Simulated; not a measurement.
**BaClF: one input, then a changed one**

Structure from Materials Project entry mp-23432 (possibly hypothetical), not relaxed further.

First run: DFT, r2SCAN, PAW with the program's default frozen-core files, scalar-relativistic.

Command: `dft run input.yaml --threads 2 --pin off --max-ram 6144MiB --backend cpu --events-out ev --progress --plain --runs-dir out` The run took 95 s on 2 threads of Intel(R) Xeon(R) Processor @ 2.50GHz (Skylake/Cascade Lake), with other jobs on the host, peak memory 0.83 GiB.

```yaml
crystal:
  lattice:
    - [4.41830891, 0.0, 0.0]
    - [0.0, 4.41830891, 0.0]
    - [0.0, 0.0, 7.2809689]
  atoms:
    - { symbol: Ba, position: [0.0, 0.5, 0.79499554] }
    - { symbol: Ba, position: [0.5, 0.0, 0.20500446] }
    - { symbol: Cl, position: [0.5, 0.0, 0.64863628] }
    - { symbol: Cl, position: [0.0, 0.5, 0.35136372] }
    - { symbol: F, position: [0.0, 0.0, 0.0] }
    - { symbol: F, position: [0.5, 0.5, 0.0] }
kpoints:
  mp_grid: { grid: [6, 6, 4] }
  band_path:
    path:
      - [0.0, 0.0, 0.0]
      - [0.0, 0.5, 0.0]
      - [0.5, 0.5, 0.0]
      - [0.0, 0.0, 0.0]
      - [0.0, 0.0, 0.5]
      - [0.0, 0.5, 0.5]
      - [0.5, 0.5, 0.5]
      - [0.0, 0.0, 0.5]
      - [0.0, 0.5, 0.0]
    npoints: 14
scf:
  occupations: { method: fermi_dirac, width: 0.02 }
hamiltonian:
  xc: r2scan
  pseudopotentials: { kind: paw }
output:
  forces: true
  stress: true
  eigenvalues: true
  efg: { contact_densities: true }
  populations: true
  bader: true
  dos: { projected: true, de: 0.2, e_range: [-14, 8] }
  write_density: true
  write_potential: true
  elf: true
  volumetric_format: npy
```

Result: converged; pressure -0.64 GPa; largest force 0.106 eV/Å; gap on the k mesh 5.94 eV; 7 SCF iterations.

No spin–orbit coupling, which matters for the heavy atoms here.

The input is then changed:

```diff
@@ -26,5 +26,6 @@
     npoints: 14
 scf:
-  occupations: { method: fermi_dirac, width: 0.02 }
+  occupations: { method: cold, width: 0.2 }
+  mixing: { preconditioner: local_kerker }
 hamiltonian:
   xc: r2scan
@@ -36,9 +37,3 @@
   efg: { contact_densities: true }
   populations: true
-  bader: true
-  dos: { projected: true, de: 0.2, e_range: [-14, 8] }
-  write_density: true
-  write_potential: true
-  elf: true
-  volumetric_format: npy
```

Task: Predict the outcome of the changed run.

Result: It converged; energy at zero smearing 0.0 meV/atom from the first run; pressure -0.64 GPa; largest force 0.105 eV/Å; gap on the k mesh 5.94 eV; 7 SCF iterations.
